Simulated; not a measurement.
The system is Ta2O5.

```xyz
7
Lattice="3.6770 0.0000 0.0000 0.0000 3.8970 0.0000 0.0000 0.0000 6.2170" Properties=species:S:1:pos:R:3 pbc="T T T"
Ta    0.0000    0.0000    0.0000
Ta    1.8385    0.0000    3.1085
O     0.0000    1.9485    0.0000
O     1.8385    0.0000    0.0000
O     1.8385    1.9485    3.1085
O     0.0000    0.0000    4.2338
O     0.0000    0.0000    1.9832
```

```yaml
Program: an electronic-structure code
Task: relaxation of cell and atoms
Functional: PBE
Potentials_or_basis: built-in PAW
Cutoff: "420 eV (not typed: the program's choice for these potentials)"
k_mesh: 7 × 7 × 5
Occupations: fermi-dirac, width 0.05 eV
Spin: no spin polarisation
```

At the start: volume 12.73 Å³/atom.

Task: How do energy, volume and symmetry change on relaxing?

Result: It ends after 9 steps and the volume is 13.37 Å³/atom (+5.0 %); space group Pmmm (No. 47, to 0.05 Å).

Step by step:
```tsv
step	energy change (eV)	largest force (eV/Å)	volume (Å³)
1	0.0000	0.8487	89.09
2	-0.1934	0.6037	93.52
3	-0.2079	0.0497	93.28
4	-0.2099	0.0031	93.23
5	-0.2098	0.0006	93.27
6	-0.2373	0.0011	93.27
7	-0.2371	0.0045	93.53
8	-0.2369	0.0000	93.58
9	-0.2383	0.0000	93.58
```

Final structure:
```
CELL_PARAMETERS angstrom
3.69212 0.00000 0.00000
0.00000 3.88431 0.00000
0.00000 0.00000 6.52507
ATOMIC_POSITIONS crystal
Ta 0.00000 0.00000 0.00000
Ta 0.50000 0.00000 0.50000
O 0.00000 0.50000 0.00000
O 0.50000 0.00000 0.00000
O 0.50000 0.50000 0.50000
O 0.00000 0.00000 0.67966
O 0.00000 0.00000 0.32034
```

Caveat: the plane-wave basis is chosen anew once the cell has moved, so the energies of steps on either side of that aren't comparable; the pressure holds a Pulay correction of +0.6 GPa for the finite cutoff.

Timing: the PBE cell relaxation behind this (7 atoms in its input) took 21 s of wall time on 4 threads of Intel Xeon Platinum 8259CL (Skylake/Cascade Lake), with a peak memory of 0.55 GiB. Command: `dft run input.yaml --threads 4 --pin off --max-ram 11264MiB --backend cpu --events-out ev --progress --plain --runs-dir out`. The host was shared, and the program was a development build.
